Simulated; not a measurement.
# CoTe2: strain energy, fitted

CoTe2, P-3m1, a = 3.783 Å, c = 5.609 Å. The structure is a Materials Project entry; whether it is the stable form wasn't checked. The program: PBE, PAW, 420 eV, Γ-centred 12×12×8 mesh on 3 atoms, Gaussian smearing 0.10 eV; no spin polarisation. Series: biaxial strain in the a-b plane, c and atoms relaxed; x is the strain in per cent. y is the free energy over the unstrained cell, V0 = 23.171 Å³/atom.

| x (%) | y (meV/atom) |
| --- | --- |
| -6.0 | ? |
| -4.0 | 31.56 |
| -2.0 | 7.68 |
| 0.0 | 0.00 |
| 2.0 | 7.72 |
| 4.0 | 27.91 |
| 6.0 | 57.36 |

Task: Fit y = c2 x² + c3 x³ to the other rows, turn c2 into a modulus, and predict the missing energy.

Result: Least squares on the rows shown. y = 1.8356 x² − 0.038517 x³. In eV per unit strain² c2 is 18.36; M is the biaxial modulus (E = M V0 ε²): 18.36 × 160.2 / (23.171) = 127 GPa. With a term in x⁴ added, the coefficient of x² becomes 1.938, 6 % more, which shows how far this figure hangs on the form. At x = -6.0 the fit asked for gives 74.40 meV/atom. The run gave 68.00 meV/atom, so the fit is 6.40 meV/atom too high, 9.4 % of the span of the series, against an rms of 0.59 meV/atom on the fitted rows. The row lies outside the fitted range. With a term in x⁴ added, a fit to the same known rows predicts 69.43 meV/atom, so most of the miss is curvature that the known rows already hold.

Spin polarisation was left out, and a magnetic state may lie lower.

Wall times with 3 atoms in the input, where recorded: PBE single point, 11 s; PBE cell relaxation (6 runs), 54 s to 1.7 min each. They ran on one thread (processor not recorded). Each time covers all that its run computed. The program was a development build.
